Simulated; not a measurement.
## NaTaO3: F on an O site

The calculation used DFT PBE, scalar-relativistic, plane waves, PAW. Run with 420 eV cutoff, 2×2×2 k-mesh, shifted by half a step, Gaussian smearing of 0.01 eV, collinear spin.

Host crystal, relaxed:

```xyz
5
Lattice="3.9769 0.0000 0.0000 0.0000 3.9769 0.0000 0.0000 0.0000 3.9769" Properties=species:S:1:pos:R:3 pbc="T T T"
Na    0.0000    0.0000    0.0000
Ta    1.9885    1.9885    1.9885
O     1.9885    0.0000    1.9885
O     0.0000    1.9885    1.9885
O     1.9885    1.9885    0.0000
```

Supercell of 40 atoms, rows in host cell vectors: 0 2 0; 2 0 0; 0 0 -2. Atoms relax at the host's cell, keeping the symmetry that the supercell leaves at the site. The cell is small, so energies carry finite-size errors of tenths of an eV. The host's Kohn–Sham gap is 2.33 eV. Atoms are taken from and returned to the elements' standard states.

Spin-orbit coupling is left out, which matters for the bands and energies of heavy elements.

Defect: F on an O site set at (0.500, 0.000, 0.500) of the host cell. Before relaxation its nearest neighbours are 2 Ta at 1.99 Å.

```tsv
charge	E_f at the valence band top (eV)	moment (μB)	largest move (Å)	atoms near the site
0	0.65	1.00	0.11	2 Ta at 2.08 Å
```

Run times: 6 of the runs behind this took 2.2 to 59 s of wall time each (median 4.6 s), on 1 to 4 threads of Intel Xeon 6975P-C (Granite Rapids), where recorded. Among them: PBE single point, 2.5 s on 4 threads; PBE relaxation, 59 s on 4 threads. The times give a sense of scale, and aren't a controlled comparison. Some machines were shared with other jobs. The program was a development build.
